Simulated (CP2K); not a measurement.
**TiRh in CP2K: the effect of functional**

The system is TiRh.

```xyz
2
Lattice="2.9880 0.0000 0.0000 0.0000 2.9880 0.0000 0.0000 0.0000 3.3500" Properties=species:S:1:pos:R:3 pbc="T T T"
Rh    0.0000    0.0000    0.0000
Ti    1.4940    1.4940    1.6750
```

Alike in all runs:

* Program: CP2K 2026.2
* Potentials or basis: POTENTIAL_UZH Rh GTH-PBE-q17, Ti GTH-PBE-q12; TZVP-MOLOPT-PBE-GTH basis
* Density cutoff: 9184 eV
* k mesh: 9 × 9 × 8
* Occupations: fermi-dirac, width 0.05 eV
* Spin: no spin polarisation

| functional | pressure (GPa) |
| --- | --- |
| PBE | 1.3 |
| LDA | -10.6 |
| PBEsol | -5.8 |
| revPBE | 4.0 |
| OLYP | -0.4 |
| vdW-DF2 | 13.2 |
| r2SCAN | ? |

Problem. What does the run with functional r2SCAN give?

Solution. Pressure -2.6 GPa.

Caveats: the basis of atomic orbitals isn't converged, which shifts pressures, moduli and gaps; the potentials were made for another functional, which shifts forces and pressure (some runs).

Cost: 7 timed runs behind this (inputs of 2 atoms) took 1.7 to 3.7 min of wall time each (median 1.7 min), on one thread of Arm Neoverse V2. Of these: PBE single point, 1.7 min; r2SCAN band structure, 3.7 min. Each time covers all that its run computed. The hosts were shared, so the times are rough.
